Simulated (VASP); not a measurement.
AlAu:

```xyz
8
Lattice="6.3254 0.0000 0.0000 0.0000 3.3286 0.0000 -0.3506 0.0000 6.3902" Properties=species:S:1:pos:R:3 pbc="T T T"
Al    5.7148    2.4964    2.0321
Al    0.2600    0.8321    4.3581
Al    3.1859    2.4964    5.2495
Al    2.7889    0.8321    1.1406
Au    1.7898    2.4964    3.0270
Au    4.1851    0.8321    3.3632
Au    1.1808    2.4964    0.0486
Au    4.7940    0.8321    6.3416
```

```yaml
Program: VASP 6.6.1
Task: relaxation of cell and atoms
Functional: LDA
Potentials_or_basis: VASP PAW LDA potentials, release 64 (Al, Au)
Cutoff: 600 eV
k_mesh: 6 × 12 × 6
Occupations: methfessel-paxton, width 0.1 eV
Spin: no spin polarisation
```

At the start: pressure -2.3 GPa; volume 16.82 Å³/atom.

Task: How do energy, volume and symmetry change on relaxing?

Result: Over 11 steps the energy falls by 3.4 meV/atom and the volume is 16.52 Å³/atom (-1.8 %); space group P2_1/m (No. 11, to 0.05 Å).

The path:
```csv
step,energy change (eV),largest force (eV/Å),pressure (GPa),volume (Å³)
1,0.0000,0.2099,-2.30,134.54
2,-0.0061,0.1086,2.66,129.89
3,-0.0224,0.1556,0.29,131.99
4,-0.0266,0.0550,0.09,132.14
5,-0.0269,0.0225,0.02,132.20
6,-0.0272,0.0164,-0.04,132.24
7,-0.0272,0.0173,-0.10,132.28
8,-0.0273,0.0179,0.09,132.08
9,-0.0273,0.0174,0.05,132.12
10,-0.0274,0.0124,0.02,132.13
11,-0.0275,0.0089,0.00,132.13
```

Final structure:
```xyz
8
Lattice="6.2899 0.0000 0.0127 0.0000 3.3028 0.0000 -0.3358 0.0000 6.3598" Properties=species:S:1:pos:R:3 pbc="T T T"
Al    5.6784    2.4771    2.0367
Al    0.2758    0.8257    4.3357
Al    3.1579    2.4771    5.2227
Al    2.7962    0.8257    1.1497
Au    1.7837    2.4771    3.0223
Au    4.1704    0.8257    3.3502
Au    1.1735    2.4771    0.0356
Au    4.7806    0.8257    6.3368
```

Time and hardware: the LDA cell relaxation behind this (8 atoms in its input) took 16 min of wall time on 4 MPI ranks of Intel Xeon Platinum 8488C (Sapphire Rapids). Launch command: `mpirun -np 4 vasp_std > vasp.out`. The host was shared with other jobs.
